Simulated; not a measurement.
CaAlSiH: gap on mesh against displacement

All atoms of one element of a crystal moved along a line, all else fixed, by plane-wave density functional theory with PAW datasets, the gap read on the k mesh, zero where bands cross the Fermi level. The results are calculated, by an electronic-structure code.

The cell before atoms are moved (space group P3m1, No. 156):
```
CELL_PARAMETERS angstrom
4.14330 0.00000 0.00000
-2.07160 3.58820 0.00000
0.00000 0.00000 4.69820
ATOMIC_POSITIONS crystal
Ca 0.00000 0.00000 0.99990
Al 0.66670 0.33330 0.45710
Si 0.33330 0.66670 0.56590
H 0.66670 0.33330 0.08380
```

Settings of every row: functional PBEsol; dispersion none; spin none; wave cutoff 420 eV; k mesh 9x9x8; occupations gaussian; smearing width 0.03 eV; k shift 0x0x0; start as given; moved element Al; direction 0, 0, -1 Cartesian unit vector.

Limits: odd k mesh can miss points on the zone edge; reference crystal is not relaxed; semilocal functionals tend to give too small a gap; the cell comes from a prototype or a list of computed structures and needn't be the stable phase.

```csv
row,displacement (Å),gap on mesh (eV)
1,-0.1,0.072
2,-0.075,0.12
3,-0.05,0.171
4,-0.025,?
5,0,0.28
6,0.025,0.338
7,0.05,0.399
8,0.075,0.462
9,0.0875,0.494
10,0.1,0.527
```

Question: what gap on mesh should row 4 give?

Worked fit of gap on mesh. Take t = displacement, in Å. The shown rows have t = -0.1, -0.075, -0.05, 0, 0.025, 0.05, 0.075, 0.0875, 0.1. Least squares give gap on mesh = 0.28 + 2.277 × t + 1.95 × t² eV; a straight line predicts inner rows, each left out in turn, worse (root mean square 0.0068 against 0.00024 eV). All shown rows lie on it to the printed digit. The withheld row has t = -0.025, so the fit gives 0.28 + 2.277 × (-0.025) + 1.95 × (-0.025)² = 0.224 eV.

The calculation gave 0.224 eV. The fit meets it to the printed digit.
